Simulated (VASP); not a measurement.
# Al3GaN4 (Pm) in VASP: settings compared, part 2 of 2

VASP 6.6.1. Earlier steps stand in the parts before.

## 3. Single point, PBE (all atoms moved at random, cell strained at random)

Contents of INCAR:

```
ALGO = Fast
EDIFF = 1E-6
ENCUT = 520
GGA = PE
ISIF = 2
ISMEAR = 0
LASPH = T
LCHARG = F
LREAL = F
LWAVE = F
NBANDS = 31
NELM = 100
PREC = Accurate
SIGMA = 0.02
```

Contents of KPOINTS:

```
k-points
0
Gamma
  6 8 4
```

Contents of POSCAR:

```
Al3GaN4
1.0
    4.9002149324     -0.0255914834      0.0216117055
   -0.0158772239      2.9950757702      0.0017189908
    0.0199495466      0.0029931930      5.1791266277
Al Ga N
3 1 4
Direct
    0.5037115685      0.4797916310      0.1435535526
   -0.0039735697      0.5486971780      0.8605133034
    0.0055868082     -0.0331025627      0.3251645972
    0.4898026220     -0.0029787827      0.6587235774
    0.1419356751      0.0082324467      0.6781820590
    0.1097781967      0.4899022146      0.1718198035
    0.5960152569      0.5361069418      0.8239762776
    0.6407444273     -0.0266522663      0.3380678292
```

Potentials or basis: VASP PAW PBE potentials, release 64 (Al, Ga_d, N).

Command:

```console
> cat potpaw_PBE.64/Al/POTCAR potpaw_PBE.64/Ga_d/POTCAR potpaw_PBE.64/N/POTCAR > POTCAR
> mpirun -np 1 vasp_std > vasp.out
```

OUTCAR:

```text
EDIFF = 1E-6
   ENCUT = 520
   GGA = PE
   ISIF = 2
   ISMEAR = 0
   LASPH = T
   LREAL = F
   NELM = 100
   PREC = Accurate

 ion  position               nearest neighbor table
   1  0.504  0.480  0.144-   7 1.72   8 1.91   6 1.94   8 1.95   2 2.82   4 2.90   2 2.91   4 2.95
                             3 3.00   3 3.00   3 3.01   4 3.03   3 3.07   4 3.09
   2  0.996  0.549  0.861-   6 1.72   5 1.81   7 1.97   5 2.01   3 2.71   1 2.82   1 2.91   4 2.94
                             3 2.97   4 3.03   3 3.04   4 3.12   3 3.28
   3  0.006  0.967  0.325-   6 1.72   8 1.79   6 1.82   5 1.96   2 2.71   4 2.95   2 2.97   1 3.00
                             1 3.00   1 3.01   2 3.04   4 3.05   1 3.07   2 3.28
   4  0.490  0.997  0.659-   5 1.71   7 1.71   8 1.81   7 1.90   1 2.90   2 2.94   3 2.95   1 2.95
                             2 3.03   1 3.03   3 3.05   1 3.09   2 3.12
   5  0.142  0.008  0.678-   4 1.71   2 1.81   3 1.96   2 2.01
   6  0.110  0.490  0.172-   3 1.72   2 1.72   3 1.82   1 1.94
   7  0.596  0.536  0.824-   4 1.71   1 1.72   4 1.90   2 1.97
   8  0.641  0.973  0.338-   3 1.79   4 1.81   1 1.91   1 1.95

  LATTYP: Found a triclinic cell.
 ALAT       =     5.7162169397
 B/A-ratio  =     0.5239686279
 C/A-ratio  =     0.9060478231
 COS(alpha) =     0.0011314289
 COS(beta)  =     0.0076730073
 COS(gamma) =     0.5149495648

  Lattice vectors:

 A1 = (   4.8843377085,   2.9694842868,   0.0233306963)
 A2 = (  -0.0158772239,   2.9950757702,   0.0017189908)
 A3 = (   0.0199495466,   0.0029931930,   5.1791266277)

Analysis of symmetry for initial positions (statically):
=====================================================================
 Subroutine PRICEL returns:
 Original cell was already a primitive cell.

 Routine SETGRP: Setting up the symmetry group for a
 triclinic supercell.

 Subroutine GETGRP returns: Found  1 space group operations
 (whereof  1 operations were pure point group operations)
 out of a pool of  2 trial point group operations.

The static configuration has the point symmetry C_1 .

Analysis of symmetry for dynamics (positions and initial velocities):
=====================================================================
 Subroutine PRICEL returns:
 Original cell was already a primitive cell.

 Routine SETGRP: Setting up the symmetry group for a
 triclinic supercell.

 Subroutine GETGRP returns: Found  1 space group operations
 (whereof  1 operations were pure point group operations)
 out of a pool of  2 trial point group operations.

The dynamic configuration has the point symmetry C_1 .

 Subroutine INISYM returns: Found  1 space group operations
 (whereof  1 operations are pure point group operations),
 and found     1 'primitive' translations

----------------------------------------------------------------------------------------

                                     Primitive cell

  volume of cell :      76.0081

  direct lattice vectors                    reciprocal lattice vectors
     4.900214932 -0.025591483  0.021611706     0.204081803  0.001082311 -0.000786731
    -0.015877224  2.995075770  0.001718991     0.001744633  0.333890733 -0.000199687
     0.019949547  0.002993193  5.179126628    -0.000852181 -0.000115337  0.193086097

  length of vectors
     4.900329415  2.995118347  5.179165914     0.204086190  0.333895350  0.193088012

[... 49 lines left out ...]
  0.000000  0.000000  0.000000      1.000000
  0.166667  0.000000  0.000000      2.000000
  0.333333 -0.000000  0.000000      2.000000
  0.500000  0.000000  0.000000      1.000000
  0.000000  0.125000 -0.000000      2.000000
  0.166667  0.125000  0.000000      2.000000
[... 16 lines left out ...]
  0.000000  0.500000 -0.000000      1.000000
  0.166667  0.500000 -0.000000      2.000000
 [... further k-points ...]
   k-points           NKPTS =    100   k-points in BZ     NKDIM =    100   number of bands    NBANDS=     31
   number of dos      NEDOS =    301   number of ions     NIONS =      8
   total plane-waves  NPLWV =  34560
   dimension x,y,z NGX =    36 NGY =   24 NGZ =   40
   dimension x,y,z NGXF=    72 NGYF=   48 NGZF=   80
   ions per type =               3   1   4
   NGX,Y,Z   is equivalent  to a cutoff of  12.21, 13.32, 12.84 a.u.
   NGXF,Y,Z  is equivalent  to a cutoff of  24.43, 26.64, 25.68 a.u.
 SYSTEM =  unknown system
   PREC   = accura    normal or accurate (medium, high low for compatibility)
   ISTART =      0    job   : 0-new  1-cont  2-samecut
   ICHARG =      2    charge: 1-file 2-atom 10-const
   ISPIN  =      1    spin polarized calculation?
   LNONCOLLINEAR =      F non collinear calculations
   LSORBIT =      F    spin-orbit coupling
   LASPH  =      T    aspherical Exc in radial PAW
   ENCUT  =  520.0 eV  38.22 Ry    6.18 a.u.   9.11  5.57  9.63*2*pi/ulx,y,z
   NELM   =    100;   NELMIN=  2; NELMDL= -5     # of ELM steps
   EDIFF  = 0.1E-05   stopping-criterion for ELM
[... 8 lines left out ...]
   TEBEG  =    0.0;   TEEND  =   0.0 temperature during run
   PSTRESS=    0.0 pullay stress
   NELECT =      42.0000    total number of electrons
   NUPDOWN=      -1.0000    fix difference up-down
   EMIN   =  10.00;   EMAX   =-10.00  energy-range for DOS
   EFERMI =   0.00;   METHOD = LEGACY
   ISMEAR =     0;   SIGMA  =   0.02  broadening in eV -4-tet -1-fermi 0-gaus
   EFERMI_NEDOS =   21; number of points for ismear=-14 and -15
   IALGO  =     68    algorithm
   IMIX   =      4    mixing-type and parameters
     AMIX     =   0.40;   BMIX     =  1.00
     AMIX_MAG =   1.60;   BMIX_MAG =  1.00
  volume/ion in A,a.u.               =       9.50        64.12
  Fermi-wavevector in a.u.,A,eV,Ry     =   1.343398  2.538654 24.554673  1.804718
  Thomas-Fermi vector in A             =   2.471475
   LORBIT       =      0    0 simple, 1 ext, 2 COOP (PROOUT), +10 PAW based schemes
   GGA     = PE    functional components
   LHFCALC =     F    Hartree Fock is set to
   AEXX    =    0.0000 exact exchange contribution
   IVDW    =     0    specifies the selected vdW correction
   LEPSILON=     F    determine dielectric tensor
   LRPA    =     F    only Hartree local field effects (RPA)
 non-spin polarized calculation
 RMM-DIIS sequential band-by-band and
 Gauss-broadening in eV      SIGMA  =   0.02
  energy-cutoff  :      520.00
  volume of cell :       76.01
 maximum number of plane-waves:      2061
   NGX = 19   NGY = 11   NGZ = 19

 number of electron      41.9999998 magnetization

 Free energy of the ion-electron system (eV)
  ---------------------------------------------------
  ext. energy  EPLUGINS =         0.00000000
  ---------------------------------------------------
  free energy    TOTEN  =       -53.53966382 eV

  energy without entropy =      -53.53966382  energy(sigma->0) =      -53.53966382

 E-fermi :   7.6504     XC(G=0): -11.6648

 val. band max:        7.5451651010   @ k =   0.0000   0.0000   0.0000
 cond. band min:      11.3911742970   @ k =   0.0000   0.0000   0.0000
 fundamental gap:      3.8460091960
 Fermi energy:         7.6504179013

 k-point     1 :       0.0000    0.0000    0.0000
  band No.  band energies     occupation
      1      -9.2072      2.00000
      2      -7.5857      2.00000
      3      -7.1489      2.00000
      4      -6.6515      2.00000
      5      -5.4026      2.00000
      6      -5.2444      2.00000
[... 805 lines left out ...]
     30      18.9090      0.00000
     31      19.0408      0.00000

 [... further k-points ...]

------------------------ aborting loop because EDIFF is reached ----------------------------------------

  FORCE on cell =-STRESS in cart. coord.  units (eV):
  Direction    XX          YY          ZZ          XY          YZ          ZX
  --------------------------------------------------------------------------------------
  -------------------------------------------------------------------------------------
  Total       18.9070472     19.4050011     22.7336953     -1.2088659     -2.6469390     -2.0424252
  in kB      398.5422568    409.0386416    479.2042949    -25.4817240    -55.7949114    -43.0523468
  external PRESSURE =     428.9283978 kB  Pullay stress =       0.0000000 kB

 VOLUME and BASIS-vectors are now :
 -----------------------------------------------------------------------------
  energy-cutoff  :      520.00
  volume of cell :       76.01
      direct lattice vectors                 reciprocal lattice vectors
     4.900214932 -0.025591483  0.021611706     0.204081803  0.001082311 -0.000786731
    -0.015877224  2.995075770  0.001718991     0.001744633  0.333890733 -0.000199687
     0.019949547  0.002993193  5.179126628    -0.000852181 -0.000115337  0.193086097

 POSITION                                       TOTAL-FORCE (eV/Angst)
 -----------------------------------------------------------------------------------
      2.46354      1.42455      0.75519        -0.361654     -0.226423      3.812609
      4.88920      1.62048      4.47918        -0.931515     -1.692981     -4.371928
      0.01851      2.89676      1.68585        -0.062063      2.155017      3.613873
      2.39745      2.97559      3.42391         2.248336      2.945981     -1.316339
      0.70891      0.02305      3.51547        -6.490986      1.351069     -0.558475
      0.53359      1.46500      0.89309         2.704465     -1.787584      0.615882
      2.92853      1.59289      4.28128         4.539670     -3.188061      1.602112
      3.13108      2.89986      1.76642        -1.646253      0.442982     -3.397735
 -----------------------------------------------------------------------------------
    total drift:                               -0.001436      0.000514     -0.001110

  FREE ENERGIE OF THE ION-ELECTRON SYSTEM (eV)
  ---------------------------------------------------
  free  energy   TOTEN  =       -53.5396638243 eV

  energy  without entropy=      -53.5396638243  energy(sigma->0) =      -53.53966382
```

Run time: 1.9 min. Hardware: 1 thread of Intel Xeon 6975P-C (Granite Rapids), shared host; peak memory 0.32 GiB.

What came out:

```
Free energy            : -53.5397 eV
Pressure               : 42.9 GPa
Largest force          : 6.654 eV/Å
Band gap on the k mesh : 3.85 eV, direct
```

Forces on the atoms (eV/Å):
```
Al  -0.362 -0.226  3.813
Al  -0.932 -1.693 -4.372
Al  -0.062  2.155  3.614
Ga   2.248  2.946 -1.316
N   -6.491  1.351 -0.558
N    2.704 -1.788  0.616
N    4.540 -3.188  1.602
N   -1.646  0.443 -3.398
```

Stress tensor (GPa, compression positive):
```
39.85 -2.55 -4.31
-2.55 40.90 -5.58
-4.31 -5.58 47.92
```

Caveat: so large a pressure means that the cell lies far from this level's equilibrium, or that cutoff or potentials fall short; forces of over 1 eV/Å show positions far from the minimum, so gaps and moduli don't describe the material at rest.

## 4. Single point, PBEsol (functional PBEsol, strained and moved within the space group)

Contents of INCAR:

```
SYSTEM = Al3GaN4
PREC = Accurate ; ENCUT = 520
EDIFF = 1E-6 ; ISMEAR = 0
SIGMA = 0.02 ; LREAL = .False.
LASPH = .True. ; NELM = 100
ALGO = Fast ; ISIF = 2
LWAVE = .False. ; LCHARG = .True.
GGA = PS ; LELF = .True.
LVHAR = .True. ; NBANDS = 31
```

Contents of KPOINTS:

```
regular mesh
0
Gamma
  6 8 4
  0 0 0
```

Contents of POSCAR:

```
Al3GaN4
1.0
    4.8966885469      0.0000000000      0.0000000000
    0.0000000000      3.0379567765      0.0000000000
   -0.0032620324      0.0000000000      5.2597133771
Al Ga N
3 1 4
Direct
    0.5000987300      0.5000000000      0.1672803900
    0.0007635700      0.5000000000      0.8349643100
    0.0008865500      0.0000000000      0.3315828000
    0.4997148900      0.0000000000      0.6661637400
    0.1101354300      0.0000000000      0.6662955400
    0.1225865200      0.5000000000      0.1671738600
    0.6259035500      0.5000000000      0.8412775200
    0.6235097600      0.0000000000      0.3252628400
```

Potentials or basis: VASP PAW PBE potentials, release 64 (Al, Ga_d, N).

Command:

```console
> cat potpaw_PBE.64/Al/POTCAR potpaw_PBE.64/Ga_d/POTCAR potpaw_PBE.64/N/POTCAR > POTCAR
> mpirun -np 1 vasp_std > vasp.out
```

OUTCAR:

```text
SYSTEM = Al3GaN4
   PREC = Accurate
   ENCUT = 520
   EDIFF = 1E-6
   ISMEAR = 0
   LREAL = .False.
   LASPH = .True.
   NELM = 100
   ISIF = 2
   GGA = PS

 ion  position               nearest neighbor table
   1  0.500  0.500  0.167-   7 1.82   8 1.83   8 1.83   6 1.85   2 3.00   3 3.01   3 3.01   3 3.01
                             3 3.01   2 3.01   4 3.03   4 3.03   4 3.04   4 3.04
   2  0.001  0.500  0.835-   7 1.84   5 1.84   5 1.84   6 1.85   1 3.00   4 3.01   4 3.01   1 3.01
                             4 3.02   4 3.02   3 3.02   3 3.02   3 3.05   3 3.05
   3  0.001  0.000  0.332-   5 1.84   6 1.85   6 1.85   8 1.85   1 3.01   1 3.01   4 3.01   1 3.01
                             1 3.01   4 3.02   2 3.02   2 3.02   2 3.05   2 3.05
   4  0.500  0.000  0.666-   7 1.88   7 1.88   8 1.89   5 1.91   3 3.01   2 3.01   2 3.01   2 3.02
                             2 3.02   3 3.02   1 3.03   1 3.03   1 3.04   1 3.04
   5  0.110  0.000  0.666-   2 1.84   2 1.84   3 1.84   4 1.91
   6  0.123  0.500  0.167-   2 1.85   3 1.85   3 1.85   1 1.85
   7  0.626  0.500  0.841-   1 1.82   2 1.84   4 1.88   4 1.88
   8  0.624  0.000  0.325-   1 1.83   1 1.83   3 1.85   4 1.89

  LATTYP: Found a simple monoclinic cell.
 ALAT       =     4.8966885469
 B/A-ratio  =     0.6204104565
 C/A-ratio  =     1.0741370088
 COS(beta)  =    -0.0006201919
[... 207 lines left out ...]
      4      -6.5566      2.00000
      5      -6.1002      2.00000
      6      -5.9934      2.00000
[... 805 lines left out ...]
     30      18.1652      0.00000
     31      19.0122      0.00000

 [... further k-points ...]

------------------------ aborting loop because EDIFF is reached ----------------------------------------

  FORCE on cell =-STRESS in cart. coord.  units (eV):
  Direction    XX          YY          ZZ          XY          YZ          ZX
  --------------------------------------------------------------------------------------
  -------------------------------------------------------------------------------------
  Total       10.0770465     10.5385551     10.4753079      0.0000000      0.0000000     -0.0235735
  in kB      206.3467794    215.7970504    214.5019416      0.0000000      0.0000000     -0.4827134
  external PRESSURE =     212.2152571 kB  Pullay stress =       0.0000000 kB

 VOLUME and BASIS-vectors are now :
 -----------------------------------------------------------------------------
  energy-cutoff  :      520.00
  volume of cell :       78.24
      direct lattice vectors                 reciprocal lattice vectors
     4.896688547  0.000000000  0.000000000     0.204219646  0.000000000  0.000126655
     0.000000000  3.037956777  0.000000000     0.000000000  0.329168607  0.000000000
    -0.003262032  0.000000000  5.259713377     0.000000000  0.000000000  0.190124429

 POSITION                                       TOTAL-FORCE (eV/Angst)
 -----------------------------------------------------------------------------------
      2.44828      1.51898      0.87985        -0.021862      0.000000      0.061503
      0.00102      1.51898      4.39167         0.112059      0.000000      0.045472
      0.00326      0.00000      1.74403         0.069190      0.000000     -0.048975
      2.44478      0.00000      3.50383        -0.056053      0.000000     -0.040472
      0.53713      0.00000      3.50452         0.094865      0.000000     -0.013073
      0.59972      1.51898      0.87929        -0.010975      0.000000      0.014285
      3.06211      1.51898      4.42488        -0.127248      0.000000     -0.170970
      3.05207      0.00000      1.71079        -0.059976      0.000000      0.152230
 -----------------------------------------------------------------------------------
    total drift:                               -0.000070     -0.000000      0.001296

  FREE ENERGIE OF THE ION-ELECTRON SYSTEM (eV)
  ---------------------------------------------------
  free  energy   TOTEN  =       -59.6151154006 eV

  energy  without entropy=      -59.6151154006  energy(sigma->0) =      -59.61511540
```

stdout:

```text
POSCAR found type information on POSCAR AlGaN
 POSCAR found :  3 types and       8 ions
 scaLAPACK will be used
 -----------------------------------------------------------------------------
|                                                                             |
|                                                                             |
|     You enforced a specific xc type in the INCAR file but a different       |
|     I HOPE YOU KNOW WHAT YOU ARE DOING!                                     |
|                                                                             |
 -----------------------------------------------------------------------------

 LDA part: xc-table for (Slater+PW92), standard interpolation
 POSCAR, INCAR and KPOINTS ok, starting setup
 FFT: planning ... GRIDC
 FFT: planning ... GRID_SOFT
 FFT: planning ... GRID
 WAVECAR not read
 entering main loop
```

Wall time 82 s (1 thread of Intel Xeon 6975P-C (Granite Rapids), shared host); peak memory 0.28 GiB.

What came out:

```yaml
Free_energy: -59.6151 eV
Pressure: 21.2 GPa
Largest_force: 0.213 eV/Å
Band_gap_on_the_k_mesh: 4.21 eV, direct
```

Forces in eV/Å, atoms in the order of the input:
```
Al  -0.022  0.000  0.062
Al   0.112  0.000  0.045
Al   0.069  0.000 -0.049
Ga  -0.056  0.000 -0.040
N    0.095  0.000 -0.013
N   -0.011  0.000  0.014
N   -0.127  0.000 -0.171
N   -0.060  0.000  0.152
```

Levels at points of the mesh, in eV from the valence-band top:
```tsv
k point	band 19	band 20	band 21	band 22	band 23	band 24
(0.00, 0.00, 0.00)	-0.11	-0.02	0.00	4.21	5.68	6.13
(0.50, 0.00, 0.00)	-0.73	-0.34	-0.27	5.13	5.48	6.31
(0.00, 0.50, 0.00)	-1.98	-1.70	-1.60	5.68	5.70	7.95
(0.50, 0.50, 0.00)	-1.26	-1.23	-0.94	6.45	6.75	6.82
(0.00, 0.00, 0.50)	-0.60	-0.44	-0.20	6.12	6.33	7.45
(0.50, 0.00, 0.50)	-1.25	-1.22	-0.78	6.29	6.49	6.67
(0.00, 0.50, 0.50)	-2.03	-0.84	-0.67	5.43	5.74	6.00
(0.50, 0.50, 0.50)	-1.53	-1.51	-1.25	4.97	5.33	5.39
```

Caveat: so large a pressure means that the cell lies far from this level's equilibrium, or that cutoff or potentials fall short; the potentials were made for another functional, which shifts forces and pressure.

## 5. Summary

| level | cell | gap on the mesh (eV) | pressure (GPa) | largest force (eV/Å) |
| --- | --- | --- | --- | --- |
| PBE | the database's cell and atoms | 3.58 | 4.8 | 0.03 |
| PBE | all atoms moved at random, cell strained at random | 3.85 | 42.9 | 6.65 |
| PBEsol | functional PBEsol, strained and moved within the space group | 4.21 | 21.2 | 0.21 |

Alike in all rows: task single point; potentials or basis VASP PAW PBE potentials, release 64 (Al, Ga_d, N); no spin polarisation; k mesh 6 × 8 × 4; cutoff (eV) 520; smearing gaussian 0.02 eV.

Caveats: so large a pressure means that the cell lies far from this level's equilibrium, or that cutoff or potentials fall short (some runs); forces of over 1 eV/Å show positions far from the minimum, so gaps and moduli don't describe the material at rest (some runs); the potentials were made for another functional, which shifts forces and pressure (some runs).

Total energies depend on the potentials used, so only differences within one code and one set of settings carry meaning.
